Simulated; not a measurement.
# AlGa3N4: a line through an energy map

One line of a two-coordinate grid on AlGa₃N₄ (P-43m, No. 215; 8 atoms in the cell): volume per atom is varied, at length along [111] over the lengths across it = 0.941.

Program: an electronic-structure code. Level of theory: DFT PBE, scalar-relativistic, plane waves, PAW. These are calculated values, not measurements.

17 further runs of the same task are left out: 1 that didn't finish, 16 set aside as unsound or not needed. Runs told in other sessions of the task aren't counted.

## 1. The starting structure

It takes space group P-43m (No. 215, cubic). Conventional cell: a = 4.511 Å, b = 4.511 Å, c = 4.511 Å, α = 90.00°, β = 90.00°, γ = 90.00°. Around Al (site symmetry -43m) lie 4 N at 1.91 Å. Ga (site symmetry -42m) has 4 N at 1.97 Å in its first shell of neighbours. Around N (site symmetry 3m) lie 1 Al at 1.91 Å and 3 Ga at 1.97 Å.

Structure file:

```xyz
8
Lattice="4.5114 0.0000 0.0000 0.0000 4.5114 0.0000 0.0000 0.0000 4.5114" Properties=species:S:1:pos:R:3 pbc="T T T"
Al    0.0000    0.0000    0.0000
Ga    2.2557    2.2557    0.0000
Ga    2.2557    0.0000    2.2557
Ga    0.0000    2.2557    2.2557
N     3.4097    3.4097    1.1018
N     3.4097    1.1018    3.4097
N     1.1018    3.4097    3.4097
N     1.1018    1.1018    1.1018
```

It goes back to an entry of the Materials Project, which need not be the stable form.

This cell was relaxed beforehand with the same method: volume 11.48 Å³/atom, gap on the mesh 2.15 eV.

## 2. What is varied

The energy is mapped over volume and the cell's shape.

The axes are (1) volume per atom: 7 values from 9.64 to 13.31 Å³; (2) length along [111] over the lengths across it, relative to the cubic cell: 7 values from 0.834 to 1.200.

Nothing else is relaxed (fractional coordinates fixed). Energies count from the relaxed crystal. Points are written as (first, second).

## 3. The run at (9.64 Å³, 0.941)

Input file input.yaml:

```yaml
crystal:
  lattice:
    - [4.2584083223, -0.0852811024, -0.0852811024]
    - [-0.0852811024, 4.2584083223, -0.0852811024]
    - [-0.0852811024, -0.0852811024, 4.2584083223]
  atoms:
    - { symbol: Al, position: [0.0, 0.0, 0.0] }
    - { symbol: Ga, position: [0.5, 0.5, 0.0] }
    - { symbol: Ga, position: [0.5, 0.0, 0.5] }
    - { symbol: Ga, position: [0.0, 0.5, 0.5] }
    - { symbol: "N", position: [0.755779768, 0.755779768, 0.244220232] }
    - { symbol: "N", position: [0.755779768, 0.244220232, 0.755779768] }
    - { symbol: "N", position: [0.244220232, 0.755779768, 0.755779768] }
    - { symbol: "N", position: [0.244220232, 0.244220232, 0.244220232] }
basis:
  ecutwfc: 520.0
kpoints:
  mp_grid: { grid: [8, 8, 8] }
hamiltonian:
  xc: pbe
  pseudopotentials: { kind: paw, paw: { folder: soft_1 } }
scf:
  occupations: { method: gaussian, width: 0.05 }
output:
  forces: true
  stress: true
  eigenvalues: true
```

Started as:

```bash
$ dft run input.yaml --threads 2 --pin off --max-ram 4096MiB --backend cpu --events-out ev --progress --plain --runs-dir out
```

What it wrote, cut to the lines that bear on the results:

```text
Warning: RAYON_NUM_THREADS=2 ignored (pool sized by the plan → 2); use --threads N
[...]
Pseudopotentials: kind: paw
Pseudopotential: Al, paw, valence charge 3, recommended cutoff 420 eV (normal), <dir>
Pseudopotential: Ga, paw, valence charge 13, recommended cutoff 420 eV (normal), <dir>
Pseudopotential: N, paw, valence charge 5, recommended cutoff 420 eV (normal), <dir>
Functional definition: PBE
[...]
Crystal: 8 atoms, lattice volume = 77.128 Å³
Basis set: ecut = 520 eV, 2049 PW (Γ), exchange–correlation on 64×64×64 points (8 copies of the dense FFT grid, shifted against one another)
Bands: 39, of which v1, the nominal top of the filled ones, is band 31 counted from 1 (30 counted from 0)
Symmetry: 6 space group operations
Space group: R3m (ITA 160), of the structure as read, at distance tolerance 4.3e-5 Å
k-points: 65 of 512 (time reversal used)
[...]
SCF iter   1: F=—  HF=-13430.300375 eV  |F-HF|=—  |Δ(HF+E_count)|=         —  Δρ=1.45e-1  dr2=1.49e1  ethr=3.10e-3  ⟨swp⟩=6.4  Hψ=9720  notcnv=0
[...]
SCF iter   9: F=-13425.809602 eV  HF=-13425.809602 eV  |F-HF|=3.71e-8  |Δ(HF+E_count)|=   3.46e-7  Δρ=1.20e-5  dr2=8.98e-8  ethr=1.61e-10  ⟨swp⟩=9.4  Hψ=13270  notcnv=0
[...]
SCF converged after 9 iterations
Free energy (F): -13425.809602 eV
[...]
E sigma→0 (E₀):  -13425.809602 eV
Fermi energy:    12.926983 eV
[...]
--- Forces (eV/Å), atoms counted from 1 ---
  atom   1  Al    -0.88043296    -0.88043296    -0.88043296
  atom   2  Ga    -0.91325863    -0.91325863    -0.85937437
  atom   3  Ga    -0.91325863    -0.85937437    -0.91325863
  atom   4  Ga    -0.85937437    -0.91325863    -0.91325863
  atom   5  N      0.92210675     0.92210675     0.79852217
  atom   6  N      0.92210675     0.79852217     0.92210675
  atom   7  N      0.79852217     0.92210675     0.92210675
  atom   8  N      0.92350074     0.92350074     0.92350074
[...]
--- Stress (GPa, compression-positive) ---
       46.248724      13.301666      13.301666
       13.301666      46.248724      13.301666
       13.301666      13.301666      46.248724
  P = ⅓ Tr σ = 46.2487 GPa (462.487 kbar)
--- Band table (eV; the first three rows and the last of 65) ---
[...]
```

Run time: 27 s. Hardware: 2 threads of Arm Neoverse N1, shared host; peak memory 0.45 GiB.

Energy on the map's scale: 268 meV/atom.

## 4. The run at (10.25 Å³, 0.941)

input.yaml, as its differences from that of step 3:

```diff
@@ -2,5 +2,5 @@
   lattice:
-    - [4.2584083223, -0.0852811024, -0.0852811024]
-    - [-0.0852811024, 4.2584083223, -0.0852811024]
-    - [-0.0852811024, -0.0852811024, 4.2584083223]
+    - [4.3466725725, -0.0870487282, -0.0870487282]
+    - [-0.0870487282, 4.3466725725, -0.0870487282]
+    - [-0.0870487282, -0.0870487282, 4.3466725725]
   atoms:
```

Started as:

```bash
$ dft run input.yaml --threads 2 --pin off --max-ram 4096MiB --backend cpu --events-out ev --progress --plain --runs-dir out
```

What it wrote, cut to the lines that bear on the results:

```text
[...]
SCF converged after 9 iterations
Free energy (F): -13426.910621 eV
[...]
E sigma→0 (E₀):  -13426.910621 eV
Fermi energy:    11.737115 eV
[...]
--- Forces (eV/Å), atoms counted from 1 ---
  atom   1  Al    -0.69653655    -0.69653655    -0.69653655
  atom   2  Ga    -0.71416996    -0.71416996    -0.66316065
  atom   3  Ga    -0.71416996    -0.66316065    -0.71416996
  atom   4  Ga    -0.66316065    -0.71416996    -0.71416996
  atom   5  N      0.70863397     0.70863397     0.62461398
  atom   6  N      0.70863397     0.62461398     0.70863397
  atom   7  N      0.62461398     0.70863397     0.70863397
  atom   8  N      0.74608118     0.74608118     0.74608118
[...]
--- Stress (GPa, compression-positive) ---
       26.744149      11.120490      11.120490
       11.120490      26.744149      11.120490
       11.120490      11.120490      26.744149
  P = ⅓ Tr σ = 26.7441 GPa (267.441 kbar)
--- Band table (eV; the first three rows and the last of 65) ---
[...]
```

Wall time 31 s (2 threads of Arm Neoverse N1, shared host); peak memory 0.48 GiB.

That is 131 meV/atom from the zero.

## 5. Point (10.87 Å³, 0.941)

input.yaml, as its differences from that of step 4:

```diff
@@ -2,5 +2,5 @@
   lattice:
-    - [4.3466725725, -0.0870487282, -0.0870487282]
-    - [-0.0870487282, 4.3466725725, -0.0870487282]
-    - [-0.0870487282, -0.0870487282, 4.3466725725]
+    - [4.4316267434, -0.0887500647, -0.0887500647]
+    - [-0.0887500647, 4.4316267434, -0.0887500647]
+    - [-0.0887500647, -0.0887500647, 4.4316267434]
   atoms:
```

Started as:

```bash
$ dft run input.yaml --threads 2 --pin off --max-ram 4096MiB --backend cpu --events-out ev --progress --plain --runs-dir out
```

What it wrote, cut to the lines that bear on the results:

```text
[...]
SCF converged after 9 iterations
Free energy (F): -13427.493840 eV
[...]
E sigma→0 (E₀):  -13427.493840 eV
Fermi energy:    10.669900 eV
[...]
--- Forces (eV/Å), atoms counted from 1 ---
  atom   1  Al    -0.54258757    -0.54258757    -0.54258757
  atom   2  Ga    -0.55018407    -0.55018407    -0.50162636
  atom   3  Ga    -0.55018407    -0.50162636    -0.55018407
  atom   4  Ga    -0.50162636    -0.55018407    -0.55018407
  atom   5  N      0.53982549     0.53982549     0.47420700
  atom   6  N      0.53982549     0.47420700     0.53982549
  atom   7  N      0.47420700     0.53982549     0.53982549
  atom   8  N      0.59062672     0.59062672     0.59062672
[...]
--- Stress (GPa, compression-positive) ---
       12.056721       9.347483       9.347483
        9.347483      12.056721       9.347483
        9.347483       9.347483      12.056721
  P = ⅓ Tr σ = 12.0567 GPa (120.567 kbar)
--- Band table (eV; the first three rows and the last of 65) ---
[...]
```

It took 32 s on 2 threads of Arm Neoverse N1, shared host; peak memory 0.49 GiB.

On the map this point reads 58 meV/atom.

## 6. Point (11.48 Å³, 0.941)

input.yaml, as its differences from that of step 5:

```diff
@@ -2,5 +2,5 @@
   lattice:
-    - [4.4316267434, -0.0887500647, -0.0887500647]
-    - [-0.0887500647, 4.4316267434, -0.0887500647]
-    - [-0.0887500647, -0.0887500647, 4.4316267434]
+    - [4.5132758916, -0.090385213, -0.090385213]
+    - [-0.090385213, 4.5132758916, -0.090385213]
+    - [-0.090385213, -0.090385213, 4.5132758916]
   atoms:
```

Started as:

```bash
$ dft run input.yaml --threads 2 --pin off --max-ram 4096MiB --backend cpu --events-out ev --progress --plain --runs-dir out
```

What it wrote, cut to the lines that bear on the results:

```text
[...]
SCF converged after 9 iterations
Free energy (F): -13427.685374 eV
[...]
E sigma→0 (E₀):  -13427.685374 eV
Fermi energy:    9.711466 eV
[...]
--- Forces (eV/Å), atoms counted from 1 ---
  atom   1  Al    -0.41352284    -0.41352284    -0.41352284
  atom   2  Ga    -0.41492541    -0.41492541    -0.36844420
  atom   3  Ga    -0.41492541    -0.36844420    -0.41492541
  atom   4  Ga    -0.36844420    -0.41492541    -0.41492541
  atom   5  N      0.40600812     0.40600812     0.34469765
  atom   6  N      0.40600812     0.34469765     0.40600812
  atom   7  N      0.34469765     0.40600812     0.40600812
  atom   8  N      0.45500820     0.45500820     0.45500820
[...]
--- Stress (GPa, compression-positive) ---
        1.001078       7.897902       7.897902
        7.897902       1.001078       7.897902
        7.897902       7.897902       1.001078
  P = ⅓ Tr σ = 1.0011 GPa (10.011 kbar)
--- Band table (eV; the first three rows and the last of 65) ---
[...]
```

Wall time 34 s (2 threads of Arm Neoverse N1, shared host); peak memory 0.49 GiB.

On the map this point reads 34 meV/atom.

## 7. Point (12.09 Å³, 0.941)

input.yaml, as its differences from that of step 6:

```diff
@@ -2,5 +2,5 @@
   lattice:
-    - [4.5132758916, -0.090385213, -0.090385213]
-    - [-0.090385213, 4.5132758916, -0.090385213]
-    - [-0.090385213, -0.090385213, 4.5132758916]
+    - [4.5921426932, -0.0919646407, -0.0919646407]
+    - [-0.0919646407, 4.5921426932, -0.0919646407]
+    - [-0.0919646407, -0.0919646407, 4.5921426932]
   atoms:
```

Started as:

```bash
$ dft run input.yaml --threads 2 --pin off --max-ram 4096MiB --backend cpu --events-out ev --progress --plain --runs-dir out
```

What it wrote, cut to the lines that bear on the results:

```text
Warning: RAYON_NUM_THREADS=2 ignored (pool sized by the plan → 2); use --threads N
[...]
Pseudopotentials: kind: paw
Pseudopotential: Al, paw, valence charge 3, recommended cutoff 420 eV (normal), <dir>
Pseudopotential: Ga, paw, valence charge 13, recommended cutoff 420 eV (normal), <dir>
Pseudopotential: N, paw, valence charge 5, recommended cutoff 420 eV (normal), <dir>
Functional definition: PBE
[...]
Crystal: 8 atoms, lattice volume = 96.720 Å³
Basis set: ecut = 520 eV, 2619 PW (Γ), exchange–correlation on 72×72×72 points (8 copies of the dense FFT grid, shifted against one another)
Bands: 39, of which v1, the nominal top of the filled ones, is band 31 counted from 1 (30 counted from 0)
Symmetry: 6 space group operations
Space group: R3m (ITA 160), of the structure as read, at distance tolerance 4.6e-5 Å
k-points: 65 of 512 (time reversal used)
[...]
SCF iter  10: F=-13427.582321 eV  HF=-13427.582321 eV  |F-HF|=1.67e-8  |Δ(HF+E_count)|=   3.08e-8  Δρ=5.96e-6  dr2=3.31e-8  ethr=1.61e-10  ⟨swp⟩=7.4  Hψ=10521  notcnv=0
[...]
SCF converged after 10 iterations
Free energy (F): -13427.582321 eV
[...]
E sigma→0 (E₀):  -13427.582321 eV
Fermi energy:    8.843537 eV
[...]
--- Forces (eV/Å), atoms counted from 1 ---
  atom   1  Al    -0.30458083    -0.30458083    -0.30458083
  atom   2  Ga    -0.30240090    -0.30240090    -0.25773470
  atom   3  Ga    -0.30240090    -0.25773470    -0.30240090
  atom   4  Ga    -0.25773470    -0.30240090    -0.30240090
  atom   5  N      0.29897368     0.29897368     0.23275602
  atom   6  N      0.29897368     0.23275602     0.29897368
  atom   7  N      0.23275602     0.29897368     0.29897368
  atom   8  N      0.33637437     0.33637437     0.33637437
[...]
--- Stress (GPa, compression-positive) ---
       -7.350258       6.697872       6.697872
        6.697872      -7.350258       6.697872
        6.697872       6.697872      -7.350258
  P = ⅓ Tr σ = -7.3503 GPa (-73.503 kbar)
--- Band table (eV; the first three rows and the last of 65) ---
[...]
```

Run time: 36 s. Hardware: 2 threads of Arm Neoverse N1, shared host; peak memory 0.51 GiB.

On the map this point reads 47 meV/atom.

## 8. Grid point (12.70 Å³, 0.941)

input.yaml, as its differences from that of step 7:

```diff
@@ -2,5 +2,5 @@
   lattice:
-    - [4.5921426932, -0.0919646407, -0.0919646407]
-    - [-0.0919646407, 4.5921426932, -0.0919646407]
-    - [-0.0919646407, -0.0919646407, 4.5921426932]
+    - [4.6683561073, -0.0934909302, -0.0934909302]
+    - [-0.0934909302, 4.6683561073, -0.0934909302]
+    - [-0.0934909302, -0.0934909302, 4.6683561073]
   atoms:
```

Started as:

```bash
$ dft run input.yaml --threads 2 --pin off --max-ram 4096MiB --backend cpu --events-out ev --progress --plain --runs-dir out
```

What it wrote, cut to the lines that bear on the results:

```text
Warning: RAYON_NUM_THREADS=2 ignored (pool sized by the plan → 2); use --threads N
[...]
Pseudopotentials: kind: paw
Pseudopotential: Al, paw, valence charge 3, recommended cutoff 420 eV (normal), <dir>
Pseudopotential: Ga, paw, valence charge 13, recommended cutoff 420 eV (normal), <dir>
Pseudopotential: N, paw, valence charge 5, recommended cutoff 420 eV (normal), <dir>
Functional definition: PBE
[...]
Crystal: 8 atoms, lattice volume = 101.616 Å³
Basis set: ecut = 520 eV, 2757 PW (Γ), exchange–correlation on 72×72×72 points (8 copies of the dense FFT grid, shifted against one another)
Bands: 39, of which v1, the nominal top of the filled ones, is band 31 counted from 1 (30 counted from 0)
Symmetry: 6 space group operations
Space group: R3m (ITA 160), of the structure as read, at distance tolerance 4.7e-5 Å
k-points: 65 of 512 (time reversal used)
[...]
SCF converged after 8 iterations
Free energy (F): -13427.257143 eV
[...]
E sigma→0 (E₀):  -13427.257143 eV
Fermi energy:    8.054769 eV
[...]
--- Forces (eV/Å), atoms counted from 1 ---
  atom   1  Al    -0.21223227    -0.21223227    -0.21223227
  atom   2  Ga    -0.20856422    -0.20856422    -0.16539659
  atom   3  Ga    -0.20856422    -0.16539659    -0.20856422
  atom   4  Ga    -0.16539659    -0.20856422    -0.20856422
  atom   5  N      0.21316278     0.21316278     0.13587145
  atom   6  N      0.21316278     0.13587145     0.21316278
  atom   7  N      0.13587145     0.21316278     0.21316278
  atom   8  N      0.23250931     0.23250931     0.23250931
[...]
--- Stress (GPa, compression-positive) ---
      -13.632302       5.697067       5.697067
        5.697067     -13.632302       5.697067
        5.697067       5.697067     -13.632302
  P = ⅓ Tr σ = -13.6323 GPa (-136.323 kbar)
--- Band table (eV; the first three rows and the last of 65) ---
[...]
```

Wall time 33 s (2 threads of Arm Neoverse N1, shared host); peak memory 0.52 GiB.

That is 87 meV/atom from the zero.

## 9. Point (13.31 Å³, 0.941)

input.yaml, as its differences from that of step 8:

```diff
@@ -2,5 +2,5 @@
   lattice:
-    - [4.6683561073, -0.0934909302, -0.0934909302]
-    - [-0.0934909302, 4.6683561073, -0.0934909302]
-    - [-0.0934909302, -0.0934909302, 4.6683561073]
+    - [4.7421591507, -0.0949689483, -0.0949689483]
+    - [-0.0949689483, 4.7421591507, -0.0949689483]
+    - [-0.0949689483, -0.0949689483, 4.7421591507]
   atoms:
```

Started as:

```bash
$ dft run input.yaml --threads 2 --pin off --max-ram 4096MiB --backend cpu --events-out ev --progress --plain --runs-dir out
```

What it wrote, cut to the lines that bear on the results:

```text
Warning: RAYON_NUM_THREADS=2 ignored (pool sized by the plan → 2); use --threads N
[...]
Pseudopotentials: kind: paw
Pseudopotential: Al, paw, valence charge 3, recommended cutoff 420 eV (normal), <dir>
Pseudopotential: Ga, paw, valence charge 13, recommended cutoff 420 eV (normal), <dir>
Pseudopotential: N, paw, valence charge 5, recommended cutoff 420 eV (normal), <dir>
Functional definition: PBE
[...]
Crystal: 8 atoms, lattice volume = 106.512 Å³
Basis set: ecut = 520 eV, 2877 PW (Γ), exchange–correlation on 72×72×72 points (8 copies of the dense FFT grid, shifted against one another)
Bands: 39, of which v1, the nominal top of the filled ones, is band 31 counted from 1 (30 counted from 0)
Symmetry: 6 space group operations
Space group: R3m (ITA 160), of the structure as read, at distance tolerance 4.7e-5 Å
k-points: 65 of 512 (time reversal used)
[...]
SCF converged after 9 iterations
Free energy (F): -13426.765304 eV
[...]
E sigma→0 (E₀):  -13426.765304 eV
Fermi energy:    7.334719 eV
[...]
--- Forces (eV/Å), atoms counted from 1 ---
  atom   1  Al    -0.13392123    -0.13392123    -0.13392123
  atom   2  Ga    -0.12987444    -0.12987444    -0.08809040
  atom   3  Ga    -0.12987444    -0.08809040    -0.12987444
  atom   4  Ga    -0.08809040    -0.12987444    -0.12987444
  atom   5  N      0.14413609     0.14413609     0.05192435
  atom   6  N      0.14413609     0.05192435     0.14413609
  atom   7  N      0.05192435     0.14413609     0.14413609
  atom   8  N      0.14155404     0.14155404     0.14155404
[...]
--- Stress (GPa, compression-positive) ---
      -18.326912       4.856022       4.856022
        4.856022     -18.326912       4.856022
        4.856022       4.856022     -18.326912
  P = ⅓ Tr σ = -18.3269 GPa (-183.269 kbar)
--- Band table (eV; the first three rows and the last of 65) ---
[...]
```

Run time: 40 s. Hardware: 2 threads of Arm Neoverse N1, shared host; peak memory 0.54 GiB.

On the map this point reads 149 meV/atom.

## 10. Results

| volume per atom (Å³) | step | energy (meV/atom) | slope (meV/atom per Å³) | pressure (GPa) | band gap on the k-mesh (eV) | largest force on an atom (eV/Å) |
| --- | --- | --- | --- | --- | --- | --- |
| 9.64 | 3 | 268 | −289 | 46 | 3.10 | 1.60 |
| 10.25 | 4 | 131 | −167 | 27 | 2.69 | 1.29 |
| 10.87 | 5 | 58 | −75 | 12 | 2.31 | 1.02 |
| 11.48 | 6 | 34 | −6 | 1 | 1.95 | 0.79 |
| 12.09 | 7 | 47 | 46 | −7 | 1.61 | 0.58 |
| 12.70 | 8 | 87 | 85 | −14 | 1.30 | 0.40 |
| 13.31 | 9 | 149 | 114 | −18 | 1.01 | 0.24 |

Energies count from the relaxed crystal. Slopes come from the forces (and the stress, where the cell changes), not from differences of energies.

Of the points computed the energy is lowest at 11.48 Å³, 34 meV/atom from the zero. Energies and slopes round the minimum, fitted together, put the minimum at 11.542 Å³, with a curvature of about 95 meV/atom per (Å³)². V·d²E/dV² there is about 180 GPa, a bulk modulus under this line's constraint. The well is lopsided: two grid steps out, the energy rises by 97 meV/atom towards smaller values and 54 meV/atom towards larger ones. The highest point computed, at 9.64 Å³, lies 234 meV/atom above the lowest. This is one cut through a surface in two coordinates; the map's lowest point lies off it.

These are semilocal Kohn-Sham gaps, which aren't the measured quantity. Such gaps usually fall short of the measured ones.
